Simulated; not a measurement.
## Convergence test, MgPd3

Method: DFT PBE, scalar-relativistic, plane waves, PAW.

```
CELL_PARAMETERS angstrom
-1.98812 1.98812 3.86814
1.98812 -1.98812 3.86814
1.98812 1.98812 -3.86814
ATOMIC_POSITIONS crystal
Mg 0.00000 0.00000 0.00000
Pd 0.50000 0.50000 0.00000
Pd 0.75000 0.25000 0.50000
Pd 0.25000 0.75000 0.50000
```

```json
{
  "Γ-centred k-mesh": "14×14×14",
  "occupation rule": "Gaussian smearing, 0.1 eV",
  "spin treatment": "unpolarised",
  "valence charge of the PAW sets": "Mg 10, Pd 18"
}
```

The atoms are held and the plane-wave cutoff is swept. Energies are extrapolated to zero smearing and count from the reference run, 600 eV. The cell isn't necessarily relaxed at this level. Pressure is positive in compression and holds a correction for the finite cutoff (Pulay stress).

(1) One run gave ΔE = 148 meV/atom and P = 3.41 GPa. Which plane-wave cutoff did it use, of 200, 250, 300, 350, 420, 500?

Results:

(1) 300 eV. All runs:

```tsv
cutoff (eV)	ΔE (meV/atom)	P (GPa)	plane waves at Γ
200	9448	5.16	405
250	1387	5.34	541
300	148	3.41	727
350	9.92	3.53	895
420	2.03	3.56	1193
500	0.35	3.55	1559
600	0.00	3.54	2055
```

Cost: 7 timed runs behind this (PBE single point; inputs of 4 atoms) needed 6.5 to 21 s of wall time each (median 10 s), on 2 threads (processor not recorded). The program was a development build.
